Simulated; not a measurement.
Structure: a 2-atom cell of RbH started from a crystallographic database with hydrogen sites as listed, at its r2SCAN minimum. Space group Fm-3m (No. 225), cubic; a = 6.004 Å in the conventional setting, 27.06 Å³ an atom. Around Rb lie 6 H at 3.00 Å; around H lie 6 Rb at 3.00 Å.

```cif
data_structure
_symmetry_space_group_name_H-M 'P 1'
_symmetry_Int_Tables_number 1
_cell_length_a 4.2457
_cell_length_b 4.2457
_cell_length_c 4.2457
_cell_angle_alpha 60.000
_cell_angle_beta 60.000
_cell_angle_gamma 60.000
_cell_volume 54.12
loop_
_atom_site_label
_atom_site_type_symbol
_atom_site_fract_x
_atom_site_fract_y
_atom_site_fract_z
_atom_site_occupancy
Rb1 Rb 0.00000 0.00000 0.00000 1
H1 H 0.50000 0.50000 0.50000 1
```

3 runs of the program on this cell differ in the functional (and in the settings that go with it). Levels are in eV from each run's valence top; v1 is the last filled band, c1 the first empty one.

Run A, mean stress -0.1 GPa (compression positive):

| point | v2 | v1 | c1 | c2 |
| --- | --- | --- | --- | --- |
| Γ | -10.91 | -1.99 | 9.03 | 9.22 |
| X | -11.08 | -0.80 | 6.60 | 7.42 |
| U | -11.04 | -0.47 | 6.44 | 7.18 |
| L | -10.97 | 0.00 | 4.84 | 8.57 |
| W | -11.11 | -0.44 | 6.95 | 6.95 |

Run B, mean stress +1.8 GPa (compression positive):

| point | v2 | v1 | c1 | c2 |
| --- | --- | --- | --- | --- |
| Γ | -12.25 | -2.21 | 14.78 | 15.14 |
| X | -12.44 | -0.93 | 12.23 | 12.93 |
| U | -12.40 | -0.55 | 12.00 | 12.73 |
| L | -12.32 | 0.00 | 10.22 | 14.39 |
| W | -12.50 | -0.51 | 12.53 | 12.53 |

Run C, mean stress +0.3 GPa (compression positive):

| point | v2 | v1 | c1 | c2 |
| --- | --- | --- | --- | --- |
| Γ | -10.03 | -1.87 | 6.79 | 6.87 |
| X | -10.20 | -0.76 | 4.57 | 5.50 |
| U | -10.16 | -0.45 | 4.44 | 5.23 |
| L | -10.09 | 0.00 | 2.91 | 6.27 |
| W | -10.22 | -0.42 | 4.97 | 4.97 |

Problem. Match the runs to PBE, r2SCAN0, Hartree-Fock.

Solution. A is r2SCAN0, B is Hartree-Fock, C is PBE. In order of the gap: PBE 2.91, r2SCAN0 4.84, Hartree-Fock 10.22 eV.

No spin polarisation and no zero-point or thermal motion.

The stress of a hybrid is loosely converged in these runs.

The meshes of the hybrids are coarse, so their gaps aren't converged to the digits shown.

Run times: 5 timed runs behind this (inputs of 2 atoms) took 0.61 to 27 s of wall time each (median 2.5 s), on 2 threads (processor not recorded). Among them: PBE band structure, 0.61 s; PBE relaxation, 0.86 s; r2SCAN relaxation, 2.5 s; r2SCAN0 single point, 27 s. Launch command: `dft run input.yaml --threads 2 --pin off --max-ram 2211MiB --backend cpu --events-out ev --progress --plain --runs-dir out`. This isn't a like-for-like benchmark. The program was a development build.
